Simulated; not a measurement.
ZrRh, one cell by several methods

```xyz
2
Lattice="3.2827 0.0000 0.0000 0.0000 3.2827 0.0000 0.0000 0.0000 3.2827" Properties=species:S:1:pos:R:3 pbc="T T T"
Zr    1.6414    1.6414    1.6414
Rh    0.0000    0.0000    0.0000
```

Atoms are numbered in the order listed.

The cell is the one relaxed in the Materials Project (mp-2808), not relaxed further here; entries there can be hypothetical.

Spin polarisation is left out, and whether a magnetic state lies lower isn't shown here.

Levels of theory: DFT, PBEsol, PAW with the program's default frozen-core files, scalar-relativistic; DFT, PBEsol, all-electron LAPW, scalar-relativistic.

For PAW: a Γ-centred 12×12×12 k mesh, Fermi–Dirac smearing of 0.05 eV, cutoff 420 eV, no spin polarisation; the PAW files were made with PBE, and the program remakes their frozen cores for this functional. LAPW targets a basis error of 1 meV/atom. The runs share mesh, smearing and spin set-up. Plane-wave (PAW) pressures include the program's estimate of the Pulay term.

Stress and pressure are positive in compression.

Levels count from the Fermi level.

```tsv
quantity	PAW	LAPW
pressure (GPa)	-4.62	-4.61
highest filled level at M (eV)	-0.296	-0.296
lowest empty level at M (eV)	1.131	1.130
highest filled level at R (eV)	-0.976	-0.976
lowest empty level at R (eV)	4.772	4.774
highest filled level at X (eV)	-1.233	-1.236
lowest empty level at X (eV)	0.159	0.159
```

PAW's pressure differs from the LAPW value by about 0.01 GPa or less.

Run times: of two timed runs behind this (inputs of 2 atoms), the shorter took 3 s of wall time and the longer 15 s, on one thread (processor not recorded). Launch command: `dft run input.yaml --threads 1 --pin off --max-ram 2048MiB --backend cpu --events-out ev --progress --plain --runs-dir out`. The program was a development build.
